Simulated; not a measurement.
# YGa2: a fit and a missing row

YGa2, P6/mmm, a = 4.173 Å, c = 4.142 Å. The structure is a COD entry; whether it is the stable form wasn't checked. The program: r2SCAN, PAW, 500 eV, Γ-centred 12×12×10 mesh on 3 atoms, Gaussian smearing 0.10 eV; no spin polarisation. Shape and atoms are relaxed at each volume; pressure is positive in compression.

```tsv
V (Å³/atom)	P (GPa)
19.575	5.56
20.200	2.56
20.825	0.00
21.450	-2.21
22.074	?
```

Question: Take V0 = 20.825 Å³/atom, fit the third-order Birch–Murnaghan form to the other rows, and predict the missing pressure.

Answer: With the Eulerian strain f = ½[(V0/V)^(2/3) − 1] and y = P/[3f(1 + 2f)^(5/2)], the form is the line y = B0 + 1.5 B0 (B0′ − 4) f. Rows (f, y): 0.02107, 79.3; 0.01026, 79.1; -0.00976, 79.3. Means f = 0.007190, y = 79.233; Σ(Δf)² = 0.0004894, ΣΔfΔy = -0.0006140; the slope is their ratio. y = 79.24 − 1.255 f GPa, so B0 = 79.2 GPa and B0′ = 4 + 2 × (-1.255)/(3 × 79.24) = 3.99. At V = 22.074, f = -0.01904, y = 79.26 and P = -4.11 GPa. The run gave -4.11 GPa, the same to the digits shown. The form still works here, 33 % of the fitted range beyond its end.

Wall times with 3 atoms in the input, where recorded: r2SCAN fixed-volume relaxation (4 runs), 80 s to 2 min each; r2SCAN cell relaxation, 2.4 min. They ran on one thread (processor not recorded). This isn't a like-for-like benchmark. The program was a development build.
